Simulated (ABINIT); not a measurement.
Input of an ABINIT 10.8.3 (patched build) run:

run.abi

```
pp_dirpath "./"
pseudos "Yb.LDA_PW-JTH.xml, As.LDA_PW-JTH.xml"

acell 3*1.0
rprim
     0.0000000000     5.3838297291     5.3838297291
     5.3838297291     0.0000000000     5.3838297291
     5.3838297291     5.3838297291     0.0000000000
ntypat 2
znucl 70 33
natom 2
typat 1 2
xred
     0.0000000000     0.0000000000     0.0000000000
     0.5000000000     0.5000000000     0.5000000000

ecut 25.0
pawecutdg 47.0

kptopt 1
ngkpt 6 6 6
nshiftk 1
shiftk 0.0 0.0 0.0

ixc 7

nband 27
occopt 3
tsmear 0.05 eV

nsppol 2
spinat
     0.0000000000     0.0000000000     1.0000000000
     0.0000000000     0.0000000000     0.0000000000

nstep 100
tolvrs 1.0e-9

iomode 3
prtwf 0
prtden 0
prteig 0
prtebands 0
enunit 2
```

Potentials or basis: JTH PAW LDA v2.0.

Run with:

```console
$ abinit run.abi > log 2>&1
```

**Question.** Predict the band gap on the k mesh.

**Answer.** None (metal or under the smearing width).

**Question.** Estimate the net moment.

**Answer.** 0.00 μB per cell.

**Question.** Predict the pressure.

**Answer.** -1.7 GPa.

Caveat: small starting moments can end in a higher magnetic state in this program; spin-orbit coupling is left out, which moves the levels of the heavy elements; without U or exact exchange the f levels are misplaced, which can close gaps and shift moments and volumes. The state reached can hang on the start; a lower one may exist.

Timing: the LDA single point behind this (2 atoms in its input) took 2.3 min of wall time on one thread of Arm Neoverse V1. The host was shared, so the time is rough.
